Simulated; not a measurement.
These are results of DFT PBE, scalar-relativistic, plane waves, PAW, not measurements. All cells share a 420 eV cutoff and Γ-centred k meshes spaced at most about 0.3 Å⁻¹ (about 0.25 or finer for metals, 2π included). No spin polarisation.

Each guess is relaxed in cell and atoms at zero pressure, on a coarse mesh first where it starts far from rest and then on a converged one. The steps can't lower the symmetry of the start, but it can rise. Energies are static (0 K, no zero-point motion).

Two unrelaxed guesses for Ti₄Ru:

A.

```
Ti Ru
1.0
     4.41413    0.00000    0.00000
    -2.20707    3.82275    0.00000
     0.00000    0.00000    4.50252
Ti Ru
4 1
Direct
  0.00000 0.00000 0.50000
  0.50290 0.00000 0.50000
  0.00000 0.50290 0.50000
  0.49710 0.49710 0.50000
  0.00000 0.00000 0.00000
```

B.

```
Ti Ru
1.0
    -2.55983    2.55983    2.55983
     2.55983   -2.55983    2.55983
     2.55983    2.55983   -2.55983
Ti Ru
4 1
Cartesian
  1.2799 1.2799 1.2799
  -1.2799 1.2799 1.2799
  1.2799 1.2799 -1.2799
  1.2799 -1.2799 1.2799
  0.0000 0.0000 0.0000
```

**Question.** Do they relax into the same structure? If not, which is lower?

**Answer.** No. B ends lower, by 0.60 eV/atom. A: P-62m at 15.2 Å³/atom → P6/mmm at 21.9 Å³/atom; B: Im-3m at 13.4 Å³/atom → Im-3m at 19.8 Å³/atom. Counting all near atoms (those within 1.25 times the shortest distance at each site; a plus sign parts nearer from farther groups; a slash parts the counts of unlike sites), the end of A has Ti 2/6, Ru 2 and the end of B has Ti 2+6, Ru 8. End of A. Conventional cell: a = 5.410 Å, c = 4.318 Å. Around Ti on a site of symmetry 6/mmm lie 2 Ru at 2.16 Å and 6 Ti at 2.71 Å; Ti on a site of symmetry mmm has 6 Ti at 2.71 Å; Ru is surrounded by 2 Ti at 2.16 Å. End of B. Conventional cell: a = 5.826 Å. Ti is surrounded by 2 Ru at 2.52 Å and 6 Ti at 2.91 Å; Ru is surrounded by 8 Ti at 2.52 Å.

Ends held by symmetry can be saddle points. Neither end is the lowest form computed: that has Ti and Ru ordered on bcc sites, space group Fmmm (No. 69), is reached from a Materials Project cell and lies 0.58 eV/atom below the better end. Even the lowest of the cells shown lies +0.46 eV/atom against the elements. Some candidate types were left out of the draw beforehand, so a known form may be missing.
